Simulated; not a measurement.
**Relaxing AlGaAs2**

Level of theory: DFT PBE, scalar-relativistic, plane waves, PAW. Cutoff 420 eV, Γ-centred k mesh, Gaussian smearing, no spin polarisation in the final step.

The start is a database structure of AlGaAs2, space group R3m (No. 160).

```
CELL_PARAMETERS angstrom
2.00566 1.15797 6.54588
-2.00566 1.15797 6.54588
0.00000 -2.31594 6.54588
ATOMIC_POSITIONS crystal
Al 0.99976 0.99976 0.99976
Ga 0.50013 0.50013 0.50013
As 0.12484 0.12484 0.12484
As 0.62527 0.62527 0.62527
```

Steps on the 12×12×12 mesh (4 atoms). 3 of 4 steps are shown, and the free energy counts from the last. Trial steps that were taken back and renewals of the plane-wave basis can be among the rows.

```csv
step,ΔF (meV/atom),V (Å³/atom),P (GPa),largest force component (eV/Å)
1,5.9,22.80,2.40,0.042
2,0.2,23.50,0.30,0.009
4,0.0,23.60,0.02,0.005
```

A final relaxation ran on a 12×12×12 mesh. The relaxed crystal, R3m (No. 160):

```
Al Ga As
1.0
     2.02864    1.17124    6.62181
    -2.02864    1.17124    6.62181
     0.00000   -2.34247    6.62181
Al Ga As
1 1 2
Direct
  0.00026 0.00026 0.00026
  0.49986 0.49986 0.49986
  0.87532 0.87532 0.87532
  0.37455 0.37455 0.37455
```

```yaml
Volume_per_atom: 23.60 Å³
Density: 4.34 g/cm³
Energy_over_the_elements: -0.417 eV/atom
Gap_on_the_12×12×12_mesh: 0.68 eV
```

Formation energies are uncorrected and refer to the elements' standard structures at the same level.

The final run used a 12×12×12 mesh on its 4-atom cell and 0.02 eV smearing.

A structure relaxed within its symmetry needn't be a true minimum.

Timing: 5 timed runs behind this took 1.9 s to 3.4 min of wall time each (median 16 s), on one thread of Arm Neoverse V2 (where recorded). For example: PBE single point, 9.4 s; PBE cell relaxation, 3.4 min. Launch command of the longest: `dft run input.yaml --threads 1 --pin off --max-ram 2560MiB --backend cpu --events-out ev --progress --plain --runs-dir out`. This isn't a like-for-like benchmark. Some hosts were shared with other jobs. The program was a development build.
